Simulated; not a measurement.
Rough cost of magnetic runs on GdMg (Pm-3m), 1 thread of Arm Neoverse V2, on a shared host.

```
Gd Mg
1.0
     3.82400    0.00000    0.00000
     0.00000    3.82400    0.00000
     0.00000    0.00000    3.82400
Gd Mg
1 1
Direct
  0.00000 0.00000 0.00000
  0.50000 0.50000 0.50000
```

```csv
run,"functional, mesh",k points solved,bands,iterations,wall time (s),peak memory (GiB)
LAPW: U = 6 eV on Gd f,"PBE, 9×9×9",35,27,10,19,0.41
PAW: U = 2 eV on Gd f,"PBE, 9×9×9",35,22,11,7.8,0.42
LAPW: U = 4 eV on Gd f,"PBE, 9×9×9",35,27,10,18,0.41
LAPW: U = 2 eV on Gd f,"PBE, 9×9×9",35,27,10,19,0.41
PAW: U = 4 eV on Gd f,"PBE, 9×9×9",35,22,11,8.3,0.42
LAPW: no U,"PBE, 9×9×9",35,27,11,18,0.39
PAW: U = 6 eV on Gd f,"PBE, 9×9×9",35,22,10,7.5,0.42
"PAW: U = 4.6, J = 0.6 eV on Gd f","PBE, 9×9×9",35,22,13,10,0.41
PAW: no U,"PBE, 9×9×9",35,22,10,6.5,0.4
```

(1) Roughly how much dearer is an iteration by LAPW than by PAW among the runs with the first row's mesh and spin treatment (collinear)?

Runs with the default search for lower states can spend part of their time in further cycles.

## Answers

(1) About 2.4 times (medians of wall time over iterations; times from a shared host are rough).
